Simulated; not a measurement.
The system is Mg3Sb2.

```
CELL_PARAMETERS angstrom
4.58200 0.00000 0.00000
-2.29100 3.96813 0.00000
0.00000 0.00000 7.24400
ATOMIC_POSITIONS crystal
Sb 0.66667 0.33333 0.76500
Sb 0.33333 0.66667 0.23500
Mg 0.00000 0.00000 0.00000
Mg 0.66667 0.33333 0.37000
Mg 0.33333 0.66667 0.63000
```

Base run:

| Property | Result |
| --- | --- |
| Program | unnamed code |
| Functional | PBEsol |
| Potentials or basis | all-electron LAPW, scalar-relativistic |
| Cutoff | 181 eV (chosen from the basis error) |
| Basis error allowed | 0.002 eV/atom |
| k mesh | 7 × 7 × 4 |
| Occupations | fermi-dirac, width 0.05 eV |
| Spin | no spin polarisation |

Its results: band gap on the k mesh 0.36 eV, indirect (least direct gap 1.11 eV); pressure -0.5 GPa; largest force 0.450 eV/Å.

**Question.** The run is repeated on the same cell with these changes: functional from PBEsol to LDA. What comes out?

**Answer.** Band gap on the k mesh 0.30 eV, indirect (least direct gap 1.02 eV); pressure -1.9 GPa; largest force 0.348 eV/Å.

LDA binds more tightly than PBEsol, so the same cell stands under less pressure.

Caveats: spin-orbit coupling is left out, which moves the levels of the heavy elements; the mesh misses the band edges, which the band path finds closer together (some runs).

Wall time of the runs with 5 atoms in the input: LDA band structure, 16 s; PBEsol band structure, 17 s. They ran on 4 threads of Intel Xeon at 2.5 GHz (Skylake/Cascade Lake). This isn't a like-for-like benchmark. The hosts were shared with other jobs. The program was a development build.
